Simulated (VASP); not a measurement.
# AlAs: restarted molecular dynamics, by restart from

AlAs, F-43m (no. 216), 8 atoms in the cell. PBE, molecular dynamics; PAW potentials As, Al (PBE set).

| Restart from | Temperature at the end (K) | The same without a restart (K) | Potential energy at the end (eV/atom) | The same without a restart (eV/atom) | Change of the conserved energy from the last step before the restart to the first after it (meV/atom) | Time (s) |
|---|---|---|---|---|---|---|
| CONTCAR with velocities, WAVECAR read | 296.0 | 296.0 | -4.48328 | -4.48328 | 0.010 | 121 |
| CONTCAR with velocities, no WAVECAR | 296.0 | 296.0 | -4.48328 | -4.48328 | 0.010 | 119 |

Limits: 120 fs of 8 atoms are too short for converged averages.

## Input of the first row

INCAR.step1:
```
SYSTEM = AlAs
  GGA = PE
  PREC = Normal
  ENCUT = 240
  EDIFF = 1E-6
  NELMIN = 4
  NELM = 60
  ALGO = Normal
  LREAL = Auto
  LASPH = .TRUE.
  ISMEAR = 0
  SIGMA = 0.05
  ISYM = 0
  LWAVE = .TRUE.
  LCHARG = .FALSE.
  IBRION = 0
  NSW = 30
  POTIM = 2.0
  TEBEG = 600
  ISIF = 2
  RANDOM_SEED = 577831 0 0
  MDALGO = 2
  SMASS = 0
  KPAR = 2
```

INCAR.step2, as INCAR.step1 but for:
```
- LWAVE = .TRUE.
+ LWAVE = .FALSE.
```

KPOINTS:
```
k-points
0
Monkhorst-Pack
  2 2 2
```

POSCAR.step1:
```
AlAs
1.0
    5.6608000000      0.0000000000      0.0000000000
    0.0000000000      5.6608000000      0.0000000000
    0.0000000000      0.0000000000      5.6608000000
As Al
4 4
Direct
    0.2500000000      0.2500000000      0.2500000000
    0.2500000000      0.7500000000      0.7500000000
    0.7500000000      0.2500000000      0.7500000000
    0.7500000000      0.7500000000      0.2500000000
    0.0000000000      0.0000000000      0.0000000000
    0.0000000000      0.5000000000      0.5000000000
    0.5000000000      0.0000000000      0.5000000000
    0.5000000000      0.5000000000      0.0000000000
```

Commands (each step's output is kept before the next begins):
```
cat potpaw_PBE.64/As/POTCAR potpaw_PBE.64/Al/POTCAR > POTCAR
cp INCAR.step1 INCAR
cp POSCAR.step1 POSCAR
mpirun -np 2 vasp_std > vasp.out
cp CONTCAR POSCAR
cp INCAR.step2 INCAR
mpirun -np 2 vasp_std > vasp.out
```

Changes of the last row against the first:
```
(step 1)
- LWAVE = True
+ LWAVE = False
```

VASP 6.6.1 took 121 s on 2 cores (AMD EPYC 7R13 (Zen 3)), a shared host.
